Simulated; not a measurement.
Cell and atoms are relaxed with the symmetry kept. Start:

```cif
data_structure
_symmetry_space_group_name_H-M 'P2_1/c'
_symmetry_Int_Tables_number 14
_cell_length_a 3.3090
_cell_length_b 4.5690
_cell_length_c 5.3620
_cell_angle_alpha 90.000
_cell_angle_beta 121.110
_cell_angle_gamma 90.000
_cell_volume 69.41
loop_
_atom_site_label
_atom_site_type_symbol
_atom_site_symmetry_multiplicity
_atom_site_Wyckoff_symbol
_atom_site_fract_x
_atom_site_fract_y
_atom_site_fract_z
_atom_site_occupancy
Cu1 Cu 2 a 0.00000 0.00000 0.00000 1
F1 F 4 e 0.25580 0.29680 0.29510 1
```

Level of theory: DFT r2SCAN, scalar-relativistic, plane waves, PAW.

Settings: cutoff 500 eV, Γ-centred mesh 10×6×6 on the computed 6-atom cell, Gaussian smearing of 0.02 eV; collinear spin from starting moments 0.87 0.87 0.12 0.12 0.12 0.12 μB.

Task: What does it relax to?

Result: The volume decreases by 0.14 Å³/atom to 11.43 Å³/atom, and the energy falls by 1.8 meV/atom. The cell ends with a moment of 2.00 μB (only this magnetic start was tried). Final structure:
```
Cu F
1.0
     3.33481    0.00000    0.04311
     0.00000    4.49350    0.00000
    -2.73225    0.00000    4.54107
Cu F
2 4
Direct
  0.00000 0.00000 0.00000
  0.00000 0.50000 0.50000
  0.25626 0.30349 0.29024
  0.74374 0.80349 0.20976
  0.74374 0.69651 0.70976
  0.25626 0.19651 0.79024
```

The state reached may not be the lowest one.

Cost: 1 run of about 15 core-minutes, on Arm Neoverse V2 (shared hosts).